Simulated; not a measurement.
Take a crystal in which Ba has been replaced by Ca on all its sites, with the cell rescaled by a rough guess (in some cases also distorted within its space group) and nothing relaxed:

```xyz
3
Lattice="3.7651 0.0000 0.0000 -1.8826 3.2607 0.0000 0.0000 0.0000 4.6561" Properties=species:S:1:pos:R:3 pbc="T T T"
Ca    0.0000    0.0000    0.0000
Si    0.0000    2.1738    2.0756
Si    1.8826    1.0869    2.5805
```

These are results of DFT PBE, scalar-relativistic, plane waves, PAW, not measurements.

Cutoff 420 eV; k points 15×15×10 on the computed 3-atom cell (Γ-centred); Gaussian smearing, width 0.10 eV; no spin polarisation.

Q: Will this cell want to expand or contract, and how hard?

A: The pressure is 10.8 GPa (positive in compression), so the cell would expand.

Q: Is it a metal on this mesh?

A: Yes, a band crosses the Fermi level.

Q: What is its energy against the elements in their standard states?

A: -0.240 eV/atom at this unrelaxed geometry, with the elements in the same functional.

Timing: 3 timed runs behind this took 1.4 to 28 s of wall time each, on one thread (processor not recorded). For example: PBE single point, 28 s. Launch command of the longest: `dft run input.yaml --threads 1 --pin off --max-ram 1331MiB --backend cpu --events-out ev --progress --plain --runs-dir out`. The program was a development build.
